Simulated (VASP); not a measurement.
The system is CsGeBr3.

```
CELL_PARAMETERS angstrom
3.96928 2.29167 3.33497
-3.96928 2.29167 3.33497
0.00000 -4.58333 3.33497
ATOMIC_POSITIONS crystal
Cs 0.00130 0.00130 0.00130
Ge 0.47708 0.47708 0.47708
Br 0.02867 0.50547 0.50547
Br 0.50547 0.50547 0.02867
Br 0.50547 0.02867 0.50547
```

The cell comes from a database or a generator and needn't be the stable form of this composition.

- Program: VASP 6.6.1
- Task: relaxation of cell and atoms
- Functional: LDA
- Potentials or basis: VASP PAW LDA potentials, release 64 (Cs_sv, Ge_d, Br)
- Cutoff: 600 eV
- k mesh: 6 × 6 × 5
- Occupations: gaussian, width 0.03 eV
- Spin: no spin polarisation

At the start: pressure -1.8 GPa; volume 36.40 Å³/atom.

Task: Where does the relaxation end?

Result: Over 20 steps the energy falls by 39.6 meV/atom and the volume is 31.27 Å³/atom (-14.1 %); space group R3m (No. 160, to 0.05 Å).

Step by step:
| step | energy change (eV) | largest force (eV/Å) | pressure (GPa) | volume (Å³) |
| --- | --- | --- | --- | --- |
| 1 | 0.0000 | 0.0863 | -1.84 | 182.01 |
| 2 | -0.0861 | 0.4729 | -0.59 | 171.20 |
| 3 | -0.0950 | 0.6439 | 0.00 | 166.93 |
| 4 | -0.1373 | 0.4495 | 0.04 | 163.39 |
| 5 | -0.1803 | 0.1710 | 0.69 | 154.86 |
| 6 | -0.1913 | 0.0244 | -0.30 | 159.38 |
| 7 | -0.1920 | 0.0482 | -0.10 | 158.51 |
| 8 | -0.1935 | 0.0460 | -0.10 | 158.09 |
| 9 | -0.1954 | 0.0457 | -0.01 | 157.19 |
| 10 | -0.1944 | 0.0471 | 0.23 | 155.37 |
| 11 | -0.1958 | 0.0466 | 0.10 | 156.51 |
| 12 | -0.1964 | 0.0249 | -0.09 | 157.15 |
| 13 | -0.1964 | 0.0269 | -0.07 | 157.10 |
| 14 | -0.1971 | 0.0191 | -0.02 | 156.64 |
| 15 | -0.1974 | 0.0135 | 0.06 | 156.07 |
| 16 | -0.1976 | 0.0103 | -0.06 | 156.60 |
| 17 | -0.1976 | 0.0109 | -0.03 | 156.49 |
| 18 | -0.1976 | 0.0106 | -0.05 | 156.52 |
| 19 | -0.1976 | 0.0109 | -0.04 | 156.50 |
| 20 | -0.1978 | 0.0051 | 0.00 | 156.35 |

Final structure:
```xyz
5
Lattice="3.8067 2.1978 3.1146 -3.8067 2.1978 3.1146 0.0000 -4.3956 3.1146" Properties=species:S:1:pos:R:3 pbc="T T T"
Cs    0.0000    0.0000    0.0407
Ge    0.0000    0.0000    4.6752
Br   -1.9026   -1.0984    3.1560
Br    0.0000    2.1969    3.1560
Br    1.9026   -1.0984    3.1560
```

Cost: the LDA cell relaxation behind this (5 atoms in its input) took 15 min of wall time on 2 MPI ranks of Intel Xeon 6975P-C (Granite Rapids). Command: `mpirun -np 2 vasp_std > vasp.out`. The host was shared, so the time is rough.
